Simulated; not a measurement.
Theory: DFT PBE, scalar-relativistic, plane waves, PAW. Cutoff 420 eV, Γ-centred meshes of about 0.25 Å⁻¹ or finer for metals and 0.3 Å⁻¹ for insulators (2π included), Gaussian smearing. No spin polarisation.

Relaxed structures of BaZrO3, with energies over the first row. Coordination counts O atoms around Ba and Zr (those within 1.25 times the shortest such distance or 1.15 times the sum of covalent radii, 1.27 where that leaves under three; a plus sign parts nearer from farther groups).

```
#   form                   sites  V (Å³/atom)    coordination  ΔE (meV/atom)
1   Cmcm  Ba 4c; Zr 4c; O 4c, 8f         16.8  Ba 5+2, Zr 4+2              0
2  P-31m      Ba 2e; Zr 2d; O 6k         29.8      Ba 3, Zr 6             44
```

A further structure, relaxed alike:

```yaml
crystal:
  lattice:
    - [4.22735, 0.00000, 0.00000]
    - [0.00000, 4.22735, 0.00000]
    - [0.00000, 0.00000, 4.22735]
  atoms:
    - { symbol: Ba, position: [0.50000, 0.50000, 0.50000] }
    - { symbol: Zr, position: [0.00000, 0.00000, 0.00000] }
    - { symbol: O, position: [0.50000, 0.00000, 0.00000] }
    - { symbol: O, position: [0.00000, 0.50000, 0.00000] }
    - { symbol: O, position: [0.00000, 0.00000, 0.50000] }
```

Q: Where does it fall in the ranking, and at what energy?

A: It is the lowest, 201 meV/atom below row 1, with space group Pm-3m (No. 221) and 15.1 Å³/atom; it is of the cubic perovskite type. Counting O atoms around Ba and Zr, this cell has Ba 12, Zr 6 and row 1 has Ba 5+2, Zr 4+2. Ba has 12 O at 2.99 Å and 8 Zr at 3.66 Å; Zr is surrounded by 6 O at 2.11 Å and 8 Ba at 3.66 Å; O has 2 Zr at 2.11 Å, 4 Ba at 2.99 Å and 8 O at 2.99 Å.

No dispersion correction is applied, so the spacing and binding between layers, chains or molecules are poorly described (P-31m), and this can change margins and order among such cells. The further cell has imaginary phonons (to 52i cm⁻¹), so it is a saddle point at this level. A kick in its own cell came back all the same. Other cells relaxed within their symmetry can be saddle points. The further cell has the structure into which a cell as deposited in COD relaxes. Some types were kept out of the candidates beforehand, so the set may lack a known form.

Wall-clock times, where recorded: PBE cell relaxation (5 runs, 5 to 10 atoms), 8.6 s to 2.4 min each on one thread; PBE phonon run, 2.2 min on 3 threads. They ran on Intel Xeon at 2.7 GHz. Launch command of the longest: `dft run input.yaml --threads 1 --pin off --max-ram 2560MiB --backend cpu --events-out ev --progress --plain --runs-dir out`. This isn't a like-for-like benchmark. The hosts were shared, so the times are rough. The program was a development build.
